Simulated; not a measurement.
Superlattices of relaxed bulk KCl (Fm-3m, 32.44 Å³/atom, gap on the mesh 5.05 eV) and RbCl in the same structure; m/n counts planes of the exchanged element, first for KCl. Cell and atoms are relaxed, and the formation energy counts from both relaxed end members.

These are results of DFT PBE, scalar-relativistic, plane waves, PAW, not measurements.

Settings: cutoff 420 eV, Γ-centred mesh 6×6×2 on the computed 12-atom cell, Gaussian smearing of 0.02 eV; no spin polarisation.

Start (5/1 along [001]):

```yaml
crystal:
  lattice:
    - [4.54776, 0.00000, 0.00000]
    - [0.00000, 4.54776, 0.00000]
    - [0.00000, 0.00000, 19.29453]
  atoms:
    - { symbol: K, position: [0.00000, 0.00000, 0.00000] }
    - { symbol: K, position: [0.50000, 0.50000, 0.16667] }
    - { symbol: Cl, position: [0.00000, 0.00000, 0.16667] }
    - { symbol: Cl, position: [0.50000, 0.50000, 0.00000] }
    - { symbol: K, position: [0.00000, 0.00000, 0.33333] }
    - { symbol: K, position: [0.50000, 0.50000, 0.50000] }
    - { symbol: Cl, position: [0.00000, 0.00000, 0.50000] }
    - { symbol: Cl, position: [0.50000, 0.50000, 0.33333] }
    - { symbol: K, position: [0.00000, 0.00000, 0.66667] }
    - { symbol: Rb, position: [0.50000, 0.50000, 0.83333] }
    - { symbol: Cl, position: [0.00000, 0.00000, 0.83333] }
    - { symbol: Cl, position: [0.50000, 0.50000, 0.66667] }
```

Problem. Relax it.

Solution. The free energy falls by 1 meV/atom.

| Quantity | Value |
| --- | --- |
| formation energy (meV/atom) | 3.9 |
| volume (Å³/atom) | 33.41 |
| gap on the mesh (eV) | 4.99 |

Relaxed structure:
```
CELL_PARAMETERS angstrom
4.55662 0.00000 0.00000
0.00000 4.55662 0.00000
0.00000 0.00000 19.30701
ATOMIC_POSITIONS crystal
K 0.00000 0.00000 0.00306
K 0.50000 0.50000 0.16876
Cl 0.00000 0.00000 0.16829
Cl 0.50000 0.50000 0.00476
K 0.00000 0.00000 0.33333
K 0.50000 0.50000 0.49791
Cl 0.00000 0.00000 0.49837
Cl 0.50000 0.50000 0.33333
K 0.00000 0.00000 0.66361
Rb 0.50000 0.50000 0.83333
Cl 0.00000 0.00000 0.83333
Cl 0.50000 0.50000 0.66191
```

Time: 68 s on 2 threads of Arm Neoverse V1 (shared host), peak memory 0.84 GiB.